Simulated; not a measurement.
Level of theory: DFT PBE, scalar-relativistic, plane waves, PAW.

Structure of Hf₂S:

```yaml
crystal:
  lattice:
    - [3.38818, 0.00000, 0.00000]
    - [-1.69409, 2.93425, 0.00000]
    - [0.00000, 0.00000, 11.80504]
  atoms:
    - { symbol: Hf, position: [0.66667, 0.33333, 0.89940] }
    - { symbol: Hf, position: [0.33333, 0.66667, 0.39940] }
    - { symbol: Hf, position: [0.66667, 0.33333, 0.60060] }
    - { symbol: Hf, position: [0.33333, 0.66667, 0.10060] }
    - { symbol: S, position: [0.00000, 0.00000, 0.75000] }
    - { symbol: S, position: [0.00000, 0.00000, 0.25000] }
```

Settings: cutoff 420 eV, Γ-centred mesh 12×12×4 on the computed 6-atom cell, Gaussian smearing of 0.10 eV; no spin polarisation.

Levels along Γ–M–K–Γ–A–L–H–A | L–M | H–K, in eV from the Fermi level, sorted by energy at each point. Points in fractions of the primitive reciprocal vectors: Γ (0.000 0.000 0.000), M (0.500 0.000 0.000), K (0.333 0.333 0.000), A (0.000 0.000 0.500), L (0.500 0.000 0.500), H (0.333 0.333 0.500).
```csv
point,"k (1/Å, with 2π)",band 55,band 56,band 57,band 58,band 59,band 60,band 61
Γ,0.000,-1.68,-0.19,-0.07,0.42,0.42,0.51,0.51
-,0.153,-1.82,-0.55,0.07,0.39,0.50,0.57,0.63
-,0.306,-2.15,-0.98,-0.01,0.06,0.32,0.70,0.80
-,0.459,-2.23,-1.26,-0.40,-0.36,0.07,0.92,1.04
-,0.612,-1.95,-1.40,-0.74,-0.71,-0.18,1.00,1.41
-,0.765,-1.84,-1.55,-0.99,-0.83,-0.26,0.93,1.17
-,0.918,-1.75,-1.61,-1.18,-0.82,-0.39,0.84,1.02
M,1.071,-1.85,-1.39,-1.28,-0.82,-0.49,0.81,0.97
-,1.159,-1.84,-1.36,-1.28,-0.83,-0.36,0.75,0.92
-,1.247,-1.79,-1.28,-1.27,-0.84,-0.01,0.60,0.79
-,1.336,-1.72,-1.25,-1.17,-0.86,0.39,0.43,0.64
-,1.424,-1.63,-1.20,-1.05,-0.88,0.18,0.48,0.90
-,1.512,-1.51,-1.12,-0.97,-0.92,0.04,0.35,1.33
-,1.601,-1.36,-1.04,-1.03,-0.94,0.01,0.23,1.68
K,1.689,-1.20,-1.20,-0.97,-0.97,0.10,0.10,1.81
-,1.865,-1.34,-1.10,-0.94,-0.90,-0.08,0.40,1.43
-,2.042,-1.26,-1.25,-0.98,-0.96,0.16,0.73,0.83
-,2.219,-1.52,-1.23,-0.99,-0.81,0.52,0.69,0.86
-,2.395,-1.98,-1.30,-0.57,-0.49,0.56,0.66,1.02
-,2.572,-2.27,-1.08,-0.08,-0.07,0.44,0.77,0.78
-,2.748,-1.86,-0.62,0.10,0.35,0.52,0.53,0.67
Γ,2.925,-1.68,-0.19,-0.07,0.42,0.42,0.51,0.51
-,2.963,-1.67,-0.32,0.07,0.41,0.41,0.50,0.50
-,3.001,-1.63,-0.49,0.27,0.39,0.39,0.49,0.49
-,3.039,-1.58,-0.66,0.37,0.37,0.46,0.46,0.48
-,3.077,-1.51,-0.82,0.35,0.35,0.44,0.44,0.69
-,3.115,-1.43,-0.96,0.35,0.35,0.41,0.41,0.90
-,3.153,-1.33,-1.09,0.35,0.35,0.38,0.38,1.11
A,3.191,-1.22,-1.22,0.36,0.36,0.36,0.36,1.32
-,3.344,-1.32,-1.32,0.29,0.29,0.46,0.46,1.30
-,3.497,-1.55,-1.55,-0.01,-0.01,0.74,0.74,1.11
-,3.650,-1.72,-1.72,-0.42,-0.42,0.86,0.86,1.08
-,3.803,-1.77,-1.77,-0.74,-0.74,0.61,0.61,1.28
-,3.956,-1.80,-1.80,-0.90,-0.90,0.41,0.41,1.34
-,4.109,-1.82,-1.82,-1.01,-1.01,0.31,0.31,1.35
L,4.262,-1.79,-1.79,-1.09,-1.09,0.30,0.30,1.35
-,4.350,-1.76,-1.76,-1.08,-1.08,0.33,0.33,1.34
-,4.439,-1.68,-1.68,-1.06,-1.06,0.37,0.37,1.35
-,4.527,-1.57,-1.57,-1.03,-1.03,0.36,0.36,1.43
-,4.615,-1.47,-1.47,-0.98,-0.98,0.29,0.29,1.59
-,4.703,-1.37,-1.37,-0.93,-0.93,0.21,0.21,1.80
-,4.792,-1.32,-1.32,-0.87,-0.87,0.16,0.16,2.01
H,4.880,-1.30,-1.30,-0.84,-0.84,0.15,0.15,2.11
-,5.057,-1.32,-1.32,-0.94,-0.94,0.20,0.20,1.75
-,5.233,-1.27,-1.27,-1.12,-1.12,0.42,0.42,1.21
-,5.410,-1.44,-1.44,-0.96,-0.96,0.76,0.76,0.91
-,5.587,-1.66,-1.66,-0.55,-0.55,0.83,0.83,1.03
-,5.763,-1.60,-1.60,-0.09,-0.09,0.75,0.75,1.18
-,5.940,-1.35,-1.35,0.27,0.27,0.49,0.49,1.30
A,6.116,-1.22,-1.22,0.36,0.36,0.36,0.36,1.32
L,6.116,-1.79,-1.79,-1.09,-1.09,0.30,0.30,1.35
-,6.154,-1.84,-1.72,-1.12,-1.05,0.16,0.44,1.21
-,6.192,-1.87,-1.64,-1.16,-1.02,0.02,0.57,1.09
-,6.230,-1.88,-1.57,-1.19,-0.99,-0.12,0.70,0.99
-,6.268,-1.88,-1.49,-1.22,-0.95,-0.25,0.81,0.91
-,6.306,-1.87,-1.44,-1.25,-0.90,-0.36,0.86,0.89
-,6.344,-1.86,-1.40,-1.27,-0.85,-0.46,0.82,0.95
M,6.383,-1.85,-1.39,-1.28,-0.82,-0.49,0.81,0.97
H,6.383,-1.30,-1.30,-0.84,-0.84,0.15,0.15,2.11
-,6.420,-1.30,-1.30,-0.85,-0.85,0.15,0.15,2.04
-,6.458,-1.28,-1.28,-0.86,-0.86,0.14,0.14,1.98
-,6.497,-1.27,-1.27,-0.88,-0.88,0.13,0.13,1.92
-,6.535,-1.25,-1.25,-0.91,-0.91,0.12,0.12,1.88
-,6.572,-1.22,-1.22,-0.94,-0.94,0.11,0.11,1.84
-,6.611,-1.20,-1.20,-0.96,-0.96,0.10,0.10,1.82
K,6.649,-1.20,-1.20,-0.97,-0.97,0.10,0.10,1.81
```

Spin-orbit coupling is left out, which matters for the bands of heavy elements.

A run of the PBE single point behind this (6 atoms in its input) needed 3.2 min (wall time) on one thread of Intel Xeon Platinum 8175M (Skylake/Cascade Lake). Launch command: `dft run input.yaml --threads 1 --pin off --max-ram 2560MiB --backend cpu --events-out ev --progress --plain --runs-dir out`. The host was shared, so the time is rough. The program was a development build.
